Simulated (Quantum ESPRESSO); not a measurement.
# SbAs (R3m) in Quantum ESPRESSO: equation of state

Aim: energy against volume of SbAs in PBEsol, for its equilibrium volume and stiffness.

All numbers are computed with Quantum ESPRESSO 7.5; they aren't measurements. Logs are shortened: lines on timing, memory, paths and dates and some standing lists are left out, and cuts for length are marked.

### 1 Starting point

The structure is trigonal, space group R3m (No. 160). Conventional cell: a = 4.065 Å, b = 4.065 Å, c = 11.150 Å, α = 90.00°, β = 90.00°, γ = 120.00°. Sb (site symmetry 3m) has 3 As at 2.73 Å as nearest neighbours. As (site symmetry 3m) has 3 Sb at 2.73 Å as nearest neighbours.

The cell is a database's computed one.

### 2 Single point, PBEsol, 25.00 Å³/atom

The input, pw.in:

```
&CONTROL
  calculation = 'scf'
  prefix = 'pwscf'
  outdir = './tmp'
  pseudo_dir = './pseudo'
  tprnfor = .true.
  tstress = .true.
  disk_io = 'nowf'
/
&SYSTEM
  ibrav = 0
  nat = 2
  ntyp = 2
  ecutwfc = 45
  ecutrho = 360
  nbnd = 16
  occupations = 'smearing'
  smearing = 'fd'
  degauss = 0.00367493
/
&ELECTRONS
  conv_thr = 4d-10
  electron_maxstep = 120
  mixing_beta = 0.5
/
ATOMIC_SPECIES
Sb   121.7600 sb_pbesol_v1.4.uspp.F.UPF
As    74.9216 as_pbesol_v1.uspp.F.UPF
CELL_PARAMETERS angstrom
   1.9912185168    1.1496305467    3.6407241480
  -1.9912185168    1.1496305467    3.6407241480
   0.0000000000   -2.2992610934    3.6407241480
ATOMIC_POSITIONS crystal
Sb     0.7709015900    0.7709015900    0.7709015900
As     0.2291004100    0.2291004100    0.2291004100
K_POINTS automatic
8 8 8 0 0 0
```

Potentials or basis: GBRV 1.5 PBEsol.

The run is started by

```
$ OMP_NUM_THREADS=1 mpirun -n 2 pw.x -nk 2 -in pw.in > pw.out
```

pw.out:

```text
This program is part of the open-source Quantum ESPRESSO suite
     for quantum simulation of materials; please cite
[... 6 lines left out ...]
     using ibrav=0 with symmetry is DISCOURAGED, use correct ibrav instead

     K-points division:     npool     =       2
     Subspace diagonalization in iterative solution of the eigenvalue problem:
     a serial algorithm will be used

     G-vector sticks info
     --------------------
     sticks:   dense  smooth     PW     G-vecs:    dense   smooth      PW
     Sum        1557     783    249                38963    13817    2483

     Using Slab Decomposition

     bravais-lattice index     =            0
     lattice parameter (alat)  =       8.1371  a.u.
     unit-cell volume          =     337.4526 (a.u.)^3
     number of atoms/cell      =            2
     number of atomic types    =            2
     number of electrons       =        20.00
     number of Kohn-Sham states=           16
     kinetic-energy cutoff     =      45.0000  Ry
     charge density cutoff     =     360.0000  Ry
     scf convergence threshold =      4.0E-10
     mixing beta               =       0.5000
     number of iterations used =            8  plain     mixing
     Exchange-correlation= SLA  PW   PSX  PSC
                           (   1   4  10   8   0   0   0)

     celldm(1)=   8.137125  celldm(2)=   0.000000  celldm(3)=   0.000000
     celldm(4)=   0.000000  celldm(5)=   0.000000  celldm(6)=   0.000000

     crystal axes: (cart. coord. in units of alat)
               a(1) = (   0.462431   0.266985   0.845504 )
               a(2) = (  -0.462431   0.266985   0.845504 )
               a(3) = (   0.000000  -0.533969   0.845504 )

     reciprocal axes: (cart. coord. in units 2 pi/alat)
               b(1) = (  1.081243  0.624256  0.394242 )
               b(2) = ( -1.081243  0.624256  0.394242 )
               b(3) = (  0.000000 -1.248512  0.394242 )

     PseudoPot. # 1 for Sb read from file:
     sb_pbesol_v1.4.uspp.F.UPF
     Pseudo is Ultrasoft + core correction, Zval = 15.0
     Generated by new atomic code, or converted to UPF format
     Using radial grid of  891 points,  6 beta functions with:
                l(1) =   0
                l(2) =   0
                l(3) =   1
                l(4) =   1
                l(5) =   2
                l(6) =   2
     Q(r) pseudized with  8 coefficients,  rinner =    1.350   1.350   1.350
                                                       1.350   1.350

     PseudoPot. # 2 for As read from file:
     as_pbesol_v1.uspp.F.UPF
     Pseudo is Ultrasoft + core correction, Zval =  5.0
     Generated by new atomic code, or converted to UPF format
     Using radial grid of  875 points,  6 beta functions with:
                l(1) =   0
                l(2) =   0
                l(3) =   1
                l(4) =   1
                l(5) =   2
                l(6) =   2
     Q(r) pseudized with  8 coefficients,  rinner =    1.300   1.300   1.300
                                                       1.300   1.300

     atomic species   valence    mass     pseudopotential
     Sb               15.00   121.76000     Sb( 1.00)
     As                5.00    74.92160     As( 1.00)

      6 Sym. Ops. (no inversion) found

   Cartesian axes

     site n.     atom                  positions (alat units)
         1        Sb     tau(   1) = (   0.0000000  -0.0000000   1.9554010  )
         2        As     tau(   2) = (   0.0000000  -0.0000000   0.5811159  )

     number of k points=    65  Fermi-Dirac smearing, width (Ry)=  0.0037
                       cart. coord. in units 2pi/alat
        k(    1) = (   0.0000000   0.0000000   0.0000000), wk =   0.0039062
        k(    2) = (   0.0000000  -0.1560639   0.0492803), wk =   0.0234375
        k(    3) = (   0.0000000  -0.3121279   0.0985605), wk =   0.0234375
        k(    4) = (   0.0000000  -0.4681918   0.1478408), wk =   0.0234375
        k(    5) = (   0.0000000   0.6242558  -0.1971211), wk =   0.0117188
        k(    6) = (  -0.1351553  -0.0780320   0.0985605), wk =   0.0234375
[... 57 lines left out ...]
        k(   64) = (   0.9460874   0.3901599  -0.1971211), wk =   0.0234375
        k(   65) = (   0.0000000   0.0000000  -0.5913633), wk =   0.0039062

     Dense  grid:    38963 G-vectors     FFT dimensions: (  50,  50,  50)

     Smooth grid:    13817 G-vectors     FFT dimensions: (  36,  36,  36)

     Initial potential from superposition of free atoms

     starting charge      18.9998, renormalised to      20.0000
     Starting wfcs are   13 randomized atomic wfcs +    3 random wfcs

     Self-consistent Calculation

     iteration #  1     ecut=    45.00 Ry     beta= 0.50
     Davidson diagonalization with overlap
     ethr =  1.00E-02,  avg # of iterations =  7.2

     total energy              =    -224.36261313 Ry
     estimated scf accuracy    <       0.79427252 Ry

     iteration #  2     ecut=    45.00 Ry     beta= 0.50
     Davidson diagonalization with overlap
     ethr =  3.97E-03,  avg # of iterations =  2.0
[... 43 lines left out ...]
     total energy              =    -224.58281564 Ry
     estimated scf accuracy    <          4.0E-09 Ry

     iteration #  9     ecut=    45.00 Ry     beta= 0.50
     Davidson diagonalization with overlap
     ethr =  2.01E-11,  avg # of iterations =  2.1

     End of self-consistent calculation

          k = 0.0000 0.0000 0.0000 (  1707 PWs)   bands (ev):

   -19.9515 -19.9515 -19.9183 -19.9183 -19.9100  -4.6416   4.2278   7.0396
     7.5568   7.5568  11.3603  12.4478  12.4478  15.5231  15.5231  15.7910

          k = 0.0000-0.1561 0.0493 (  1713 PWs)   bands (ev):

   -19.9519 -19.9499 -19.9188 -19.9187 -19.9089  -4.4497   3.5056   7.0817
     7.4509   7.6580  11.4857  12.0091  12.1580  14.6291  15.2329  15.5124
[... 193 lines left out ...]
   -19.9553 -19.9416 -19.9236 -19.9161 -19.9008  -2.0070   0.4217   3.5758
     4.9212   6.7191  11.6895  13.2082  15.5270  16.1009  18.4577  20.1888

          k = 0.6758 0.0780-0.2464 (  1728 PWs)   bands (ev):

   -19.9518 -19.9436 -19.9227 -19.9182 -19.9008  -1.7881  -0.1053   3.8170
     5.0889   7.3517  11.0792  13.5812  14.9216  15.1368  17.2092  19.9131

          k = 0.6758-0.0780-0.1971 (  1724 PWs)   bands (ev):

   -19.9507 -19.9441 -19.9213 -19.9201 -19.9012  -1.9020  -0.4816   4.5521
     6.2561   7.5279   9.9749  12.8255  13.4320  16.2930  17.0561  18.8875

          k = 0.5406 0.3121-0.2464 (  1723 PWs)   bands (ev):

   -19.9567 -19.9402 -19.9242 -19.9158 -19.9007  -2.1684   0.5196   3.9153
     5.6847   5.8038  11.1146  14.0083  14.8600  15.7301  19.9119  20.0964

          k = 0.5406 0.1561-0.1971 (  1722 PWs)   bands (ev):
[... 96 lines left out ...]
   -19.9540 -19.9484 -19.9182 -19.9157 -19.9051  -2.8593   0.2685   4.9044
     6.0640   9.2042  10.0937  13.0316  13.5389  16.0395  16.7731  19.9251

          k = 0.0000 0.0000-0.5914 (  1700 PWs)   bands (ev):

   -19.9530 -19.9530 -19.9152 -19.9152 -19.9077  -3.3155  -0.0080   7.8845
     7.8845   8.9234  10.1191  10.1191  11.1856  16.7411  19.2038  19.2038

     the Fermi energy is     9.6328 ev

!    total energy              =    -224.58281564 Ry
     estimated scf accuracy    <          1.1E-10 Ry
     smearing contrib. (-TS)   =      -0.00018909 Ry
     internal energy E=F+TS    =    -224.58262655 Ry

     The total energy is F=E-TS. E is the sum of the following terms:
     one-electron contribution =     -85.93254392 Ry
     hartree contribution      =      53.85184404 Ry
     xc contribution           =     -74.87642298 Ry
     ewald contribution        =    -117.62550369 Ry

     convergence has been achieved in   9 iterations

     Forces acting on atoms (cartesian axes, Ry/au):

     atom    1 type  1   force =     0.00000000    0.00000000   -0.02103964
     atom    2 type  2   force =    -0.00000000   -0.00000000    0.02103964

     Total force =     0.029755     Total SCF correction =     0.000002

     Computing stress (Cartesian axis) and pressure

          total   stress  (Ry/bohr**3)                   (kbar)     P=       25.33
   0.00021570  -0.00000000  -0.00000000           31.73       -0.00       -0.00
   0.00000000   0.00021570   0.00000000            0.00       31.73        0.00
   0.00000000   0.00000000   0.00008519            0.00        0.00       12.53

=------------------------------------------------------------------------------=
   JOB DONE.
=------------------------------------------------------------------------------=
```

Wall time 20 s (2 MPI ranks of Arm Neoverse V2, shared host); peak memory 0.26 GiB.

What came out:

- Free energy: -3055.6049 eV
- Pressure: 2.5 GPa
- Largest force: 0.541 eV/Å
- Band gap on the k mesh: none (metal or under the smearing width)

### 3 Single point, PBEsol, 25.53 Å³/atom

pw.in: that of step 2 with these lines changed.

```diff
@@ -29,5 +29,5 @@
 CELL_PARAMETERS angstrom
-   1.9912185168    1.1496305467    3.6407241480
-  -1.9912185168    1.1496305467    3.6407241480
-   0.0000000000   -2.2992610934    3.6407241480
+   2.0052416444    1.1577268032    3.6663638952
+  -2.0052416444    1.1577268032    3.6663638952
+   0.0000000000   -2.3154536064    3.6663638952
 ATOMIC_POSITIONS crystal
```

Potentials or basis: GBRV 1.5 PBEsol.

The run is started by

```
$ OMP_NUM_THREADS=1 mpirun -n 2 pw.x -nk 2 -in pw.in > pw.out
```

It took 19 s on 2 MPI ranks of Arm Neoverse V2, shared host; peak memory 0.26 GiB.

The run converged. Its results:

* Free energy: -3055.6174 eV
* Pressure: 1.0 GPa
* Largest force: 0.391 eV/Å
* Band gap on the k mesh: none (metal or under the smearing width)

### 4 Single point, PBEsol, 26.07 Å³/atom

pw.in: that of step 3 with these lines changed.

```diff
@@ -29,5 +29,5 @@
 CELL_PARAMETERS angstrom
-   2.0052416444    1.1577268032    3.6663638952
-  -2.0052416444    1.1577268032    3.6663638952
-   0.0000000000   -2.3154536064    3.6663638952
+   2.0190713342    1.1657113783    3.6916499625
+  -2.0190713342    1.1657113783    3.6916499625
+   0.0000000000   -2.3314227566    3.6916499625
 ATOMIC_POSITIONS crystal
```

The run is started by

```
$ OMP_NUM_THREADS=1 mpirun -n 2 pw.x -nk 2 -in pw.in > pw.out
```

It took 19 s on 2 MPI ranks of Arm Neoverse V2, shared host; peak memory 0.26 GiB.

It converged, with:

| Item | Value |
| --- | --- |
| Free energy | -3055.6201 eV |
| Pressure | -0.4 GPa |
| Largest force | 0.254 eV/Å |
| Band gap on the k mesh | none (metal or under the smearing width) |

### 5 Single point, PBEsol, 26.60 Å³/atom

pw.in: that of step 4 with these lines changed.

```diff
@@ -29,5 +29,5 @@
 CELL_PARAMETERS angstrom
-   2.0190713342    1.1657113783    3.6916499625
-  -2.0190713342    1.1657113783    3.6916499625
-   0.0000000000   -2.3314227566    3.6916499625
+   2.0327141219    1.1735880455    3.7165943000
+  -2.0327141219    1.1735880455    3.7165943000
+   0.0000000000   -2.3471760909    3.7165943000
 ATOMIC_POSITIONS crystal
```

The run is started by

```
$ OMP_NUM_THREADS=1 mpirun -n 2 pw.x -nk 2 -in pw.in > pw.out
```

It took 21 s on 2 MPI ranks of Arm Neoverse V2, shared host; peak memory 0.28 GiB.

It converged, with:

```yaml
Free_energy: -3055.6141 eV
Pressure: -1.7 GPa
Largest_force: 0.128 eV/Å
Band_gap_on_the_k_mesh: none (metal or under the smearing width)
```

### 6 Single point, PBEsol, 27.13 Å³/atom

pw.in: that of step 5 with these lines changed.

```diff
@@ -29,5 +29,5 @@
 CELL_PARAMETERS angstrom
-   2.0327141219    1.1735880455    3.7165943000
-  -2.0327141219    1.1735880455    3.7165943000
-   0.0000000000   -2.3471760909    3.7165943000
+   2.0461761971    1.1813603783    3.7412082246
+  -2.0461761971    1.1813603783    3.7412082246
+   0.0000000000   -2.3627207564    3.7412082246
 ATOMIC_POSITIONS crystal
```

Potentials or basis: GBRV 1.5 PBEsol.

The run is started by

```
$ OMP_NUM_THREADS=1 mpirun -n 2 pw.x -nk 2 -in pw.in > pw.out
```

Wall time 21 s (2 MPI ranks of Arm Neoverse V2, shared host); peak memory 0.28 GiB.

Results (log left out):

| Quantity | Value |
| --- | --- |
| Free energy | -3055.6000 eV |
| Pressure | -2.8 GPa |
| Largest force | 0.011 eV/Å |
| Band gap on the k mesh | none (metal or under the smearing width) |

### 7 Single point, PBEsol, 27.66 Å³/atom

pw.in: that of step 6 with these lines changed.

```diff
@@ -29,5 +29,5 @@
 CELL_PARAMETERS angstrom
-   2.0461761971    1.1813603783    3.7412082246
-  -2.0461761971    1.1813603783    3.7412082246
-   0.0000000000   -2.3627207564    3.7412082246
+   2.0594634279    1.1890317645    3.7655024652
+  -2.0594634279    1.1890317645    3.7655024652
+   0.0000000000   -2.3780635289    3.7655024652
 ATOMIC_POSITIONS crystal
```

The run is started by

```
$ OMP_NUM_THREADS=1 mpirun -n 2 pw.x -nk 2 -in pw.in > pw.out
```

Wall time 21 s (2 MPI ranks of Arm Neoverse V2, shared host); peak memory 0.28 GiB.

It converged, with:

```
Free energy            : -3055.5789 eV
Pressure               : -3.8 GPa
Largest force          : 0.098 eV/Å
Band gap on the k mesh : none (metal or under the smearing width)
```

### 8 Single point, PBEsol, 28.19 Å³/atom

pw.in: that of step 7 with these lines changed.

```diff
@@ -29,5 +29,5 @@
 CELL_PARAMETERS angstrom
-   2.0594634279    1.1890317645    3.7655024652
-  -2.0594634279    1.1890317645    3.7655024652
-   0.0000000000   -2.3780635289    3.7655024652
+   2.0725813830    1.1966054194    3.7894872040
+  -2.0725813830    1.1966054194    3.7894872040
+   0.0000000000   -2.3932108388    3.7894872040
 ATOMIC_POSITIONS crystal
```

The run is started by

```
$ OMP_NUM_THREADS=1 mpirun -n 2 pw.x -nk 2 -in pw.in > pw.out
```

Wall time 24 s (2 MPI ranks of Arm Neoverse V2, shared host); peak memory 0.28 GiB.

The run converged. Its results:

* Free energy: -3055.5514 eV
* Pressure: -4.7 GPa
* Largest force: 0.199 eV/Å
* Band gap on the k mesh: none (metal or under the smearing width)

### 9 Equation of state, PBEsol

Potentials or basis: GBRV 1.5 PBEsol.

This step only gathers the single runs of the series.

Results:

```
Equilibrium volume                        : 25.96 Å³/atom
Bulk modulus at fixed shape and positions : 66 GPa
Pressure derivative of the bulk modulus   : 4.3
```

Energy against volume, from the lowest point:
```csv
volume (Å³/atom),energy (meV/atom)
25.003,7.64
25.535,1.36
26.067,0.00
26.599,3.04
27.131,10.05
27.663,20.62
28.194,34.37
```

Caveat: the cell was scaled at fixed shape and fractional positions, which overstates the stiffness of a crystal with free parameters, most of all of layers and chains.
